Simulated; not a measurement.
An input for the program (LaTe):

File run.py:

```python
import json

import ase.io
import numpy as np
from ase.calculators.calculator import CalculationFailed, Calculator
from ase.stress import full_3x3_to_voigt_6_stress
from ase.units import GPa
from ase.eos import EquationOfState

import dft as az

class DftCalculator(Calculator):
    implemented_properties = ["energy", "free_energy", "forces", "stress", "magmom"]

    def calculate(self, atoms, properties, system_changes):
        super().calculate(atoms, properties, system_changes)
        structure = atoms.copy()
        structure.set_constraint()
        structure.set_momenta(None)
        structure.set_masses(None)
        outcome = (
            az.Crystal.from_ase(structure)
            .calculation()
            .basis(xc_grid=2)
            .kpoints(4, 4, 4)
            .functional("lda")
            .pseudopotentials(kind="paw", accuracy="standard", xc_functional="lda")
            .scf(tolerance=2e-10)
            .occupations(method="fermi_dirac", width=0.15)
            .forces()
            .stress()
            .hubbard("Fe", "d", u_eff=4.0)
            .run(threads=2)
        )
        if not outcome.report["converged"]:
            raise CalculationFailed("SCF not converged")
        report = outcome.report
        self.results = {
            "free_energy": report["lagrangian_ev"],
            "energy": report["lagrangian_ev"],
            "forces": np.array(report["forces_ev_ang"]),
            "stress": -GPa * full_3x3_to_voigt_6_stress(report["stress_gpa"]),
            "magmom": report["magnetization_mub"],
        }

np.set_printoptions(precision=5, suppress=True, linewidth=110)
atoms = ase.io.read("LaTe.cif")
atoms.info.pop("occupancy", None)
atoms.calc = DftCalculator()
cell = atoms.cell.copy()
volumes, energies = [], []
for x in (0.94, 0.96, 0.98, 1.0, 1.02, 1.04, 1.06):
    atoms.set_cell(cell * x ** (1 / 3), scale_atoms=True)
    volumes.append(atoms.get_volume() / len(atoms))
    energies.append(atoms.get_potential_energy() / len(atoms))
    print(f"x {x:.2f}  V = {volumes[-1]:.4f} A^3/atom  E = {energies[-1]:.6f} eV/atom  P = {-atoms.get_stress()[:3].mean() / GPa:.3f} GPa")
v0, e0, b0 = EquationOfState(volumes, energies, eos="birch").fit()
print(f"V0 = {v0:.4f} A^3/atom, E0 = {e0:.6f} eV/atom, B0 = {b0 / GPa:.2f} GPa")
```

File LaTe.cif:

```cif
data_LaTe
_cell_length_a 6.43600000
_cell_length_b 6.43600000
_cell_length_c 6.43600000
_cell_angle_alpha 90.00000000
_cell_angle_beta 90.00000000
_cell_angle_gamma 90.00000000
_space_group_name_H-M_alt 'Fm-3m'
_space_group_name_Hall '-F 4 2 3'
_space_group_IT_number 225
loop_
_space_group_symop_operation_xyz
'x,y,z'
'-x,-y,-z'
'-y,x,z'
'y,-x,-z'
'-x,-y,z'
'x,y,-z'
'y,-x,z'
'-y,x,-z'
'x,-y,-z'
'-x,y,z'
'-y,-x,-z'
'y,x,z'
'-x,y,-z'
'x,-y,z'
'y,x,-z'
'-y,-x,z'
'z,x,y'
'-z,-x,-y'
'z,-y,x'
'-z,y,-x'
'z,-x,-y'
'-z,x,y'
'z,y,-x'
'-z,-y,x'
'-z,x,-y'
'z,-x,y'
'-z,-y,-x'
'z,y,x'
'-z,-x,y'
'z,x,-y'
'-z,y,x'
'z,-y,-x'
'y,z,x'
'-y,-z,-x'
'x,z,-y'
'-x,-z,y'
'-y,z,-x'
'y,-z,x'
'-x,z,y'
'x,-z,-y'
'-y,-z,x'
'y,z,-x'
'-x,-z,-y'
'x,z,y'
'y,-z,-x'
'-y,z,x'
'x,-z,y'
'-x,z,-y'
'x,y+1/2,z+1/2'
'-x,-y+1/2,-z+1/2'
'-y,x+1/2,z+1/2'
'y,-x+1/2,-z+1/2'
'-x,-y+1/2,z+1/2'
'x,y+1/2,-z+1/2'
'y,-x+1/2,z+1/2'
'-y,x+1/2,-z+1/2'
'x,-y+1/2,-z+1/2'
'-x,y+1/2,z+1/2'
'-y,-x+1/2,-z+1/2'
[... 41 lines left out ...]
'-x+1/2,-y,z+1/2'
'x+1/2,y,-z+1/2'
'y+1/2,-x,z+1/2'
'-y+1/2,x,-z+1/2'
'x+1/2,-y,-z+1/2'
'-x+1/2,y,z+1/2'
'-y+1/2,-x,-z+1/2'
'y+1/2,x,z+1/2'
'-x+1/2,y,-z+1/2'
'x+1/2,-y,z+1/2'
'y+1/2,x,-z+1/2'
'-y+1/2,-x,z+1/2'
'z+1/2,x,y+1/2'
'-z+1/2,-x,-y+1/2'
'z+1/2,-y,x+1/2'
'-z+1/2,y,-x+1/2'
'z+1/2,-x,-y+1/2'
'-z+1/2,x,y+1/2'
'z+1/2,y,-x+1/2'
'-z+1/2,-y,x+1/2'
'-z+1/2,x,-y+1/2'
'z+1/2,-x,y+1/2'
'-z+1/2,-y,-x+1/2'
'z+1/2,y,x+1/2'
'-z+1/2,-x,y+1/2'
'z+1/2,x,-y+1/2'
'-z+1/2,y,x+1/2'
'z+1/2,-y,-x+1/2'
'y+1/2,z,x+1/2'
'-y+1/2,-z,-x+1/2'
'x+1/2,z,-y+1/2'
'-x+1/2,-z,y+1/2'
'-y+1/2,z,-x+1/2'
'y+1/2,-z,x+1/2'
'-x+1/2,z,y+1/2'
'x+1/2,-z,-y+1/2'
'-y+1/2,-z,x+1/2'
'y+1/2,z,-x+1/2'
'-x+1/2,-z,-y+1/2'
'x+1/2,z,y+1/2'
'y+1/2,-z,-x+1/2'
'-y+1/2,z,x+1/2'
'x+1/2,-z,y+1/2'
'-x+1/2,z,-y+1/2'
'x+1/2,y+1/2,z'
'-x+1/2,-y+1/2,-z'
'-y+1/2,x+1/2,z'
'y+1/2,-x+1/2,-z'
'-x+1/2,-y+1/2,z'
'x+1/2,y+1/2,-z'
'y+1/2,-x+1/2,z'
'-y+1/2,x+1/2,-z'
'x+1/2,-y+1/2,-z'
'-x+1/2,y+1/2,z'
'-y+1/2,-x+1/2,-z'
'y+1/2,x+1/2,z'
'-x+1/2,y+1/2,-z'
'x+1/2,-y+1/2,z'
'y+1/2,x+1/2,-z'
'-y+1/2,-x+1/2,z'
'z+1/2,x+1/2,y'
'-z+1/2,-x+1/2,-y'
'z+1/2,-y+1/2,x'
'-z+1/2,y+1/2,-x'
'z+1/2,-x+1/2,-y'
'-z+1/2,x+1/2,y'
'z+1/2,y+1/2,-x'
'-z+1/2,-y+1/2,x'
'-z+1/2,x+1/2,-y'
'z+1/2,-x+1/2,y'
'-z+1/2,-y+1/2,-x'
'z+1/2,y+1/2,x'
'-z+1/2,-x+1/2,y'
'z+1/2,x+1/2,-y'
'-z+1/2,y+1/2,x'
'z+1/2,-y+1/2,-x'
'y+1/2,z+1/2,x'
'-y+1/2,-z+1/2,-x'
'x+1/2,z+1/2,-y'
'-x+1/2,-z+1/2,y'
'-y+1/2,z+1/2,-x'
'y+1/2,-z+1/2,x'
'-x+1/2,z+1/2,y'
'x+1/2,-z+1/2,-y'
'-y+1/2,-z+1/2,x'
'y+1/2,z+1/2,-x'
'-x+1/2,-z+1/2,-y'
'x+1/2,z+1/2,y'
'y+1/2,-z+1/2,-x'
'-y+1/2,z+1/2,x'
'x+1/2,-z+1/2,y'
'-x+1/2,z+1/2,-y'
loop_
_atom_site_label
_atom_site_type_symbol
_atom_site_symmetry_multiplicity
_atom_site_Wyckoff_symbol
_atom_site_fract_x
_atom_site_fract_y
_atom_site_fract_z
_atom_site_occupancy
La1 La 4 a 0.0000000000 0.0000000000 0.0000000000 1
Te1 Te 4 b 0.5000000000 0.0000000000 0.0000000000 1
```

Potentials or basis: JTH PAW LDA.

Run with:

```console
$ python run.py
```

Q: Does this run start?

A: The run stopped without a result. It printed:

Output:

```text
Traceback (most recent call last):
  File "run.py", line 57, in <module>
  File "run.py", line 33, in calculate
  [frames inside libraries left out]
dft.errors.InputError: .hubbard: no 'Fe' in the crystal as it stands (species: La, Te)  [hamiltonian.hubbard[].species]
```

The LDA equation of state behind this (8 atoms in its input) lasted 1.1 s of wall time on 2 threads of Arm Neoverse V1. The host was shared, and the program was a development build.
